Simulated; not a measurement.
# Ti2C: how settings move the results

The task here is to estimate one member of a computed series from the others.

Program: an electronic-structure code. Level of theory: DFT r2SCAN, scalar-relativistic, plane waves, PAW for the base; runs at other levels say so in their headings and inputs. These are calculated values, not measurements.

2 further runs of the same task are left out: 1 that didn't finish, 1 set aside as unsound or not needed.

## The system as given

It takes space group R-3m (No. 166, trigonal). Conventional cell: a = 3.081 Å, b = 3.081 Å, c = 14.441 Å, α = 90.00°, β = 90.00°, γ = 120.00°. Ti (site symmetry 3m) has 3 C at 2.11 Å in its first shell of neighbours. C (site symmetry -3m) is surrounded by 6 Ti at 2.11 Å.

As a file:

```cif
data_structure
_symmetry_space_group_name_H-M 'R-3m:H'
_symmetry_Int_Tables_number 166
_cell_length_a 3.0814
_cell_length_b 3.0814
_cell_length_c 14.4413
_cell_angle_alpha 90.000
_cell_angle_beta 90.000
_cell_angle_gamma 120.000
_cell_volume 118.75
loop_
_atom_site_label
_atom_site_type_symbol
_atom_site_symmetry_multiplicity
_atom_site_Wyckoff_symbol
_atom_site_fract_x
_atom_site_fract_y
_atom_site_fract_z
_atom_site_occupancy
Ti1 Ti 6 c 0.00000 0.00000 0.24550 1
C1 C 3 b 0.33333 0.66667 0.16667 1
```

The structure comes from the Materials Project (structure only); it is used as listed.

## The base input

The input, input.yaml:

```yaml
crystal:
  lattice:
    - [1.540698181, 0.8895225095, 4.8137698526]
    - [-1.540698181, 0.8895225095, 4.8137698526]
    - [0.0, -1.779045019, 4.8137698526]
  atoms:
    - { symbol: Ti, position: [0.24549783, 0.24549783, 0.24549783] }
    - { symbol: Ti, position: [0.75450217, 0.75450217, 0.75450217] }
    - { symbol: C, position: [0.5, 0.5, 0.5] }
basis:
  ecutwfc: 500
kpoints:
  mp_grid: { grid: [18, 18, 18] }
hamiltonian:
  xc: r2scan
scf:
  occupations: { method: gaussian, width: 0.1 }
output:
  forces: true
  stress: true
  eigenvalues: true
  populations: true
  write_density: true
  write_potential: true
  elf: true
  volumetric_format: npy
```

It was run beforehand and gave: -1754.2125 eV/atom at zero smearing, pressure -0.50 GPa, largest force 0.084 eV/Å, no gap on the mesh, in 7 SCF cycles and 76 s.

The first run:

The input, input.yaml:

```yaml
crystal:
  lattice:
    - [1.540698181, 0.8895225095, 4.8137698526]
    - [-1.540698181, 0.8895225095, 4.8137698526]
    - [0.0, -1.779045019, 4.8137698526]
  atoms:
    - { symbol: Ti, position: [0.24549783, 0.24549783, 0.24549783] }
    - { symbol: Ti, position: [0.75450217, 0.75450217, 0.75450217] }
    - { symbol: C, position: [0.5, 0.5, 0.5] }
basis:
  ecutwfc: 420
kpoints:
  mp_grid: { grid: [18, 18, 18] }
hamiltonian:
  xc: lda
scf:
  occupations: { method: gaussian, width: 0.1 }
output:
  forces: true
  stress: true
  eigenvalues: true
```

The run is started by

```sh
> dft run input.yaml --threads 1 --pin off --max-ram 2560MiB --backend cpu --events-out ev --progress --plain --runs-dir out
```

Steps of the session up to this table: Functional: LDA; Functional set to PBE; Functional: PBEsol.

One table of the session follows, with a row left open; its other results are not shown here.

It belongs to the step «What the functional changes». 

```
functional  pressure (GPa)  largest force (eV/Å)
    r2SCAN            -0.5                 0.084
       LDA            -9.3                 0.387
       PBE             0.6                 0.003
    PBEsol               ?                     ?
```

**Question.** Estimate the row for PBEsol.

As computed: pressure (GPa): -4.7; largest force (eV/Å): 0.199. In the column «pressure (GPa)» it lies between LDA (-9.3) and r2SCAN (-0.5).

Wall times with 3 atoms in the input, where recorded: LDA single point, 22 s; PBE single point, 22 s; PBEsol single point, 23 s; r2SCAN single point (3 runs), 70 s to 3.2 min each. They ran on one thread of Arm Neoverse V1. Each time covers all that its run computed. The hosts were shared with other jobs. The program was a development build.
